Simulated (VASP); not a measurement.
# InTe (I4/mcm) in VASP: a series of runs

Aim: see how the results for InTe move with the level of theory and the settings. Levels: LDA, PBEsol. Tasks: relaxation of cell and atoms.

All numbers are computed with VASP 6.6.1; they aren't measurements. Logs are shortened: lines on timing, memory, paths and dates and some standing lists are left out, and cuts for length are marked.

## 1. Starting point

It takes space group I4/mcm (No. 140, tetragonal). Conventional cell: a = 8.618 Å, b = 8.618 Å, c = 7.201 Å, α = 90.00°, β = 90.00°, γ = 90.00°. In (site symmetry 422) has 2 In at 3.60 Å and 8 Te at 3.64 Å as nearest neighbours. Around In (site symmetry -42m) lie 4 Te at 2.83 Å. Te (site symmetry m2m) is surrounded by 2 In at 2.83 Å.

The cell is a database's computed one.

## 2. Relaxation of cell and atoms, LDA

INCAR reads:

```
PREC = Accurate
ENCUT = 600
EDIFF = 1E-6
ISMEAR = 0
SIGMA = 0.03
LREAL = F
LASPH = T
NELM = 80
ALGO = Normal
ISIF = 3
LWAVE = F
LCHARG = F
IBRION = 2
NSW = 90
EDIFFG = -0.01
KPAR = 2
```

KPOINTS reads:

```
Automatic mesh
0
Gamma
  6 6 6
```

POSCAR reads:

```
InTe
1.0
   -4.3088249300      4.3088249300      3.6005397500
    4.3088249300     -4.3088249300      3.6005397500
    4.3088249300      4.3088249300     -3.6005397500
In Te
4 4
Direct
    0.7500000000      0.7500000000      0.0000000000
    0.2500000000      0.2500000000      0.0000000000
    0.2500000000      0.7500000000      0.5000000000
    0.7500000000      0.2500000000      0.5000000000
    0.6791762400      0.1791762500      0.8583524900
    0.1791762500      0.3208237500      0.5000000000
    0.8208237600      0.6791762400      0.5000000000
    0.3208237500      0.8208237600      0.1416475100
```

Potentials or basis: VASP PAW LDA potentials, release 64 (In_d, Te).

The run is started by

```bash
$ cat potpaw_LDA.64/In_d/POTCAR potpaw_LDA.64/Te/POTCAR > POTCAR
$ mpirun -np 2 vasp_std > vasp.out
```

OUTCAR:

```text
PREC = Accurate
   ENCUT = 600
   EDIFF = 1E-6
   ISMEAR = 0
   LREAL = F
   LASPH = T
   NELM = 80
   ISIF = 3
   IBRION = 2
   NSW = 90
   EDIFFG = -0.01

 ion  position               nearest neighbor table
   1  0.750  0.750  0.000-   2 3.60   2 3.60   5 3.64   8 3.64   6 3.64   6 3.64   7 3.64   7 3.64
                             5 3.64   8 3.64
   2  0.250  0.250  0.000-   1 3.60   1 3.60   8 3.64   5 3.64   6 3.64   6 3.64   7 3.64   7 3.64
                             5 3.64   8 3.64
   3  0.250  0.750  0.500-   7 2.83   5 2.83   8 2.83   6 2.83   4 3.60   4 3.60
   4  0.750  0.250  0.500-   7 2.83   8 2.83   5 2.83   6 2.83   3 3.60   3 3.60
   5  0.679  0.179  0.858-   3 2.83   4 2.83   2 3.64   1 3.64   1 3.64   2 3.64
   6  0.179  0.321  0.500-   3 2.83   4 2.83   1 3.64   2 3.64   2 3.64   1 3.64
   7  0.821  0.679  0.500-   3 2.83   4 2.83   2 3.64   1 3.64   1 3.64   2 3.64
   8  0.321  0.821  0.142-   4 2.83   3 2.83   2 3.64   1 3.64   1 3.64   2 3.64

  LATTYP: Found a body centered tetragonal cell.
 ALAT       =     8.6176498600
 C/A-ratio  =     0.8356198751

  Lattice vectors:

 A1 = (  -4.3088249300,   4.3088249300,   3.6005397500)
 A2 = (   4.3088249300,  -4.3088249300,   3.6005397500)
 A3 = (   4.3088249300,   4.3088249300,  -3.6005397500)

Analysis of symmetry for initial positions (statically):
=====================================================================
 Subroutine PRICEL returns:
 Original cell was already a primitive cell.

 Routine SETGRP: Setting up the symmetry group for a
 body centered tetragonal supercell.

 Subroutine GETGRP returns: Found 16 space group operations
 (whereof  8 operations were pure point group operations)
 out of a pool of 16 trial point group operations.

The static configuration has the point symmetry C_4h.
 The point group associated with its full space group is D_4h.

Analysis of symmetry for dynamics (positions and initial velocities):
=====================================================================
 Subroutine PRICEL returns:
 Original cell was already a primitive cell.

 Routine SETGRP: Setting up the symmetry group for a
 body centered tetragonal supercell.

 Subroutine GETGRP returns: Found 16 space group operations
 (whereof  8 operations were pure point group operations)
 out of a pool of 16 trial point group operations.

The dynamic configuration has the point symmetry C_4h.
 The point group associated with its full space group is D_4h.

 Subroutine INISYM returns: Found 16 space group operations
 (whereof  8 operations are pure point group operations),
 and found     1 'primitive' translations

----------------------------------------------------------------------------------------

                                     Primitive cell

  volume of cell :     267.3901

  direct lattice vectors                    reciprocal lattice vectors
    -4.308824930  4.308824930  3.600539750     0.000000000  0.116040918  0.138868068
     4.308824930 -4.308824930  3.600539750     0.116040918  0.000000000  0.138868068
     4.308824930  4.308824930 -3.600539750     0.116040918  0.116040918  0.000000000

  length of vectors
     7.077840846  7.077840846  7.077840846     0.180969155  0.180969155  0.164106640

  position of ions in fractional coordinates (direct lattice)
     0.750000000  0.750000000  0.000000000
     0.250000000  0.250000000  0.000000000
     0.250000000  0.750000000  0.500000000
     0.750000000  0.250000000  0.500000000
     0.679176240  0.179176250  0.858352490
     0.179176250  0.320823750  0.500000000
     0.820823760  0.679176240  0.500000000
     0.320823750  0.820823760  0.141647510

  ion indices of the primitive-cell ions
   primitive index   ion index
                 1           1
                 2           2
                 3           3
                 4           4
                 5           5
                 6           6
                 7           7
                 8           8

----------------------------------------------------------------------------------------

 KPOINTS: Automatic mesh

Automatic generation of k-mesh.
 Grid dimensions read from file:
 generate k-points for:    6    6    6

 Generating k-lattice:

  Cartesian coordinates                     Fractional coordinates (reciprocal lattice)
     0.000000000  0.019340153  0.023144678     0.166666667  0.000000000  0.000000000
     0.019340153  0.000000000  0.023144678     0.000000000  0.166666667  0.000000000
     0.019340153  0.019340153  0.000000000     0.000000000  0.000000000  0.166666667

  Length of vectors
     0.030161526  0.030161526  0.027351107

  Shift w.r.t. Gamma in fractional coordinates (k-lattice)
     0.000000000  0.000000000  0.000000000

 Subroutine IBZKPT returns following result:
 ===========================================

 Found     30 irreducible k-points:

 Following reciprocal coordinates:
            Coordinates               Weight
  0.000000  0.000000  0.000000      1.000000
  0.166667 -0.000000  0.000000      8.000000
  0.333333 -0.000000  0.000000      8.000000
  0.500000  0.000000  0.000000      4.000000
  0.166667  0.166667  0.000000      8.000000
  0.333333  0.166667  0.000000     16.000000
[... 16 lines left out ...]
 -0.333333 -0.333333  0.166667      8.000000
 -0.166667 -0.333333  0.166667      8.000000
 [... further k-points ...]
   k-points           NKPTS =     30   k-points in BZ     NKDIM =     30   number of bands    NBANDS=     45
   number of dos      NEDOS =    301   number of ions     NIONS =      8
   total plane-waves  NPLWV = 216000
   dimension x,y,z NGX =    60 NGY =   60 NGZ =   60
   dimension x,y,z NGXF=   120 NGYF=  120 NGZF=  120
   ions per type =               4   4
   NGX,Y,Z   is equivalent  to a cutoff of  14.09, 14.09, 14.09 a.u.
   NGXF,Y,Z  is equivalent  to a cutoff of  28.19, 28.19, 28.19 a.u.
 SYSTEM =  unknown system
   PREC   = accura    normal or accurate (medium, high low for compatibility)
   ISTART =      0    job   : 0-new  1-cont  2-samecut
   ICHARG =      2    charge: 1-file 2-atom 10-const
   ISPIN  =      1    spin polarized calculation?
   LNONCOLLINEAR =      F non collinear calculations
   LSORBIT =      F    spin-orbit coupling
   LASPH  =      T    aspherical Exc in radial PAW
   ENCUT  =  600.0 eV  44.10 Ry    6.64 a.u.  14.14 14.14 14.14*2*pi/ulx,y,z
   NELM   =     80;   NELMIN=  2; NELMDL= -5     # of ELM steps
   EDIFF  = 0.1E-05   stopping-criterion for ELM
   LREAL  =      F    real-space projection
   EDIFFG = -.1E-01   stopping-criterion for IOM
   NSW    =     90    number of steps for IOM
   IBRION =      2    ionic relax: 0-MD 1-quasi-New 2-CG
   NFREE  =      1    steps in history (QN), initial steepest desc. (CG)
   ISIF   =      3    stress and relaxation
   ISYM   =      2    0-nonsym 1-usesym 2-fastsym
   POTIM  = 0.5000    time-step for ionic-motion
   TEBEG  =    0.0;   TEEND  =   0.0 temperature during run
   PSTRESS=    0.0 pullay stress
   NELECT =      76.0000    total number of electrons
   NUPDOWN=      -1.0000    fix difference up-down
   EMIN   =  10.00;   EMAX   =-10.00  energy-range for DOS
   EFERMI =   0.00;   METHOD = LEGACY
   ISMEAR =     0;   SIGMA  =   0.03  broadening in eV -4-tet -1-fermi 0-gaus
   EFERMI_NEDOS =   21; number of points for ismear=-14 and -15
   IALGO  =     38    algorithm
   IMIX   =      4    mixing-type and parameters
     AMIX     =   0.40;   BMIX     =  1.00
     AMIX_MAG =   1.60;   BMIX_MAG =  1.00
  volume/ion in A,a.u.               =      33.42       225.55
  Fermi-wavevector in a.u.,A,eV,Ry     =   1.076377  2.034057 15.763529  1.158587
  Thomas-Fermi vector in A             =   2.212259
   LORBIT       =      0    0 simple, 1 ext, 2 COOP (PROOUT), +10 PAW based schemes
   GGA     = CA    functional components
   LHFCALC =     F    Hartree Fock is set to
   AEXX    =    0.0000 exact exchange contribution
   IVDW    =     0    specifies the selected vdW correction
   LEPSILON=     F    determine dielectric tensor
   LRPA    =     F    only Hartree local field effects (RPA)
 conjugate gradient relaxation of ions
 non-spin polarized calculation
 Gauss-broadening in eV      SIGMA  =   0.03
  energy-cutoff  :      600.00
  volume of cell :      267.39
 maximum number of plane-waves:      9002
 NGX is ok and might be reduce to    60
   NGX = 29   NGY = 29   NGZ = 29

--------------------------------------- Ionic step        1  -------------------------------------------

 number of electron      76.0000017 magnetization

 Free energy of the ion-electron system (eV)
  ---------------------------------------------------
  ext. energy  EPLUGINS =         0.00000000
  ---------------------------------------------------
  free energy    TOTEN  =       -29.74839709 eV

  energy without entropy =      -29.74823265  energy(sigma->0) =      -29.74831487

------------------------ aborting loop because EDIFF is reached ----------------------------------------

  FORCE on cell =-STRESS in cart. coord.  units (eV):
  Direction    XX          YY          ZZ          XY          YZ          ZX
  --------------------------------------------------------------------------------------
  -------------------------------------------------------------------------------------
  Total       -4.3611038     -4.3611038     -4.8866285      0.0000000      0.0000000      0.0000000
  in kB      -26.1313418    -26.1313418    -29.2802385      0.0000000      0.0000000      0.0000000
  external PRESSURE =     -27.1809741 kB  Pullay stress =       0.0000000 kB
[... 107 lines left out ...]
  FREE ENERGIE OF THE ION-ELECTRON SYSTEM (eV)
  ---------------------------------------------------
  free  energy   TOTEN  =       -29.9149393699 eV

  energy  without entropy=      -29.9149383855  energy(sigma->0) =      -29.91493888

[... ionic steps 4 to 11 ...]

--------------------------------------- Ionic step       12  -------------------------------------------

 number of electron      76.0000017 magnetization

------------------------ aborting loop because EDIFF is reached ----------------------------------------
[... 79 lines left out ...]
--------------------------------------- Ionic step       14  -------------------------------------------

 number of electron      76.0000017 magnetization

 Free energy of the ion-electron system (eV)
  ---------------------------------------------------
  ext. energy  EPLUGINS =         0.00000000
  ---------------------------------------------------
  free energy    TOTEN  =       -30.04733566 eV

  energy without entropy =      -30.04615531  energy(sigma->0) =      -30.04674549

 E-fermi :   6.8114     XC(G=0):  -9.9073

 val. band max:        6.8066146078   @ k =  -0.3333   0.5000   0.3333
 cond. band min:       6.8248313498   @ k =   0.1667   0.1667   0.1667
 fundamental gap:      0.0182167420
 Fermi energy:         6.8113692498

 k-point     1 :       0.0000    0.0000    0.0000
  band No.  band energies     occupation
      1      -8.4710      2.00000
      2      -8.4710      2.00000
      3      -8.4069      2.00000
      4      -8.3842      2.00000
      5      -8.2852      2.00000
      6      -8.2695      2.00000
[... 1141 lines left out ...]
     44       9.1882      0.00000
     45       9.6022      0.00000

 [... further k-points ...]

------------------------ aborting loop because EDIFF is reached ----------------------------------------

  FORCE on cell =-STRESS in cart. coord.  units (eV):
  Direction    XX          YY          ZZ          XY          YZ          ZX
  --------------------------------------------------------------------------------------
  -------------------------------------------------------------------------------------
  Total       -0.0708573     -0.0708573     -0.0686424      0.0000000      0.0000000      0.0000000
  in kB       -0.4809419     -0.4809419     -0.4659080      0.0000000      0.0000000      0.0000000
  external PRESSURE =      -0.4759306 kB  Pullay stress =       0.0000000 kB
[... 23 lines left out ...]
  FREE ENERGIE OF THE ION-ELECTRON SYSTEM (eV)
  ---------------------------------------------------
  free  energy   TOTEN  =       -30.0473356642 eV

  energy  without entropy=      -30.0461553122  energy(sigma->0) =      -30.04674549

 reached required accuracy - stopping structural energy minimisation
```

Wall time 38 min (2 MPI ranks of Intel Xeon Platinum 8488C (Sapphire Rapids), shared host); peak memory 0.64 GiB.

What came out:

```
Free energy                            : -30.0473 eV
Relaxed volume                         : 29.51 Å³/atom
Relaxed cell                           : a = 6.779 Å, b = 6.779 Å, c = 6.779 Å, α = 105.51°, β = 105.51°, γ = 117.72°
Space group after relaxing (to 0.05 Å) : I4/mcm (No. 140)
Energy gained by relaxing              : 37.4 meV/atom
Ionic steps                            : 14
Pressure after relaxing                : 0.0 GPa
Largest force after relaxing           : 0.008 eV/Å
Band gap on the k mesh                 : none (metal or under the smearing width)
```

Forces in eV/Å, atoms in the order of the input:
```
In   0.000  0.000  0.000
In   0.000  0.000  0.000
In   0.000  0.000  0.000
In   0.000  0.000  0.000
Te   0.006  0.006  0.000
Te  -0.006  0.006  0.000
Te   0.006 -0.006  0.000
Te  -0.006 -0.006  0.000
```

Step by step:
| step | energy change (eV) | largest force (eV/Å) | pressure (GPa) | volume (Å³) |
| --- | --- | --- | --- | --- |
| 1 | 0.0000 | 0.0114 | -2.72 | 267.39 |
| 2 | -0.1610 | 0.6328 | 0.57 | 246.04 |
| 3 | -0.1665 | 0.5264 | 0.00 | 249.11 |
| 4 | -0.2138 | 0.4169 | 0.01 | 246.09 |
| 5 | -0.2912 | 0.1339 | 0.26 | 237.17 |
| 6 | -0.2953 | 0.0474 | 0.36 | 234.57 |
| 7 | -0.2943 | 0.0822 | -0.52 | 238.36 |
| 8 | -0.2979 | 0.0146 | -0.06 | 236.30 |
| 9 | -0.2979 | 0.0135 | -0.04 | 236.26 |
| 10 | -0.2986 | 0.0006 | -0.02 | 236.11 |
| 11 | -0.2989 | 0.0125 | 0.00 | 235.98 |
| 12 | -0.2989 | 0.0157 | 0.02 | 235.95 |
| 13 | -0.2989 | 0.0172 | 0.01 | 235.94 |
| 14 | -0.2989 | 0.0079 | -0.05 | 236.05 |

Final structure:
```
CELL_PARAMETERS angstrom
-4.10295 4.10295 3.50550
4.10295 -4.10295 3.50550
4.10295 4.10295 -3.50550
ATOMIC_POSITIONS crystal
In 0.75000 0.75000 0.00000
In 0.25000 0.25000 0.00000
In 0.25000 0.75000 0.50000
In 0.75000 0.25000 0.50000
Te 0.68946 0.18946 0.87892
Te 0.18946 0.31054 0.50000
Te 0.81054 0.68946 0.50000
Te 0.31054 0.81054 0.12108
```

(Continued in part 2 of 3.)
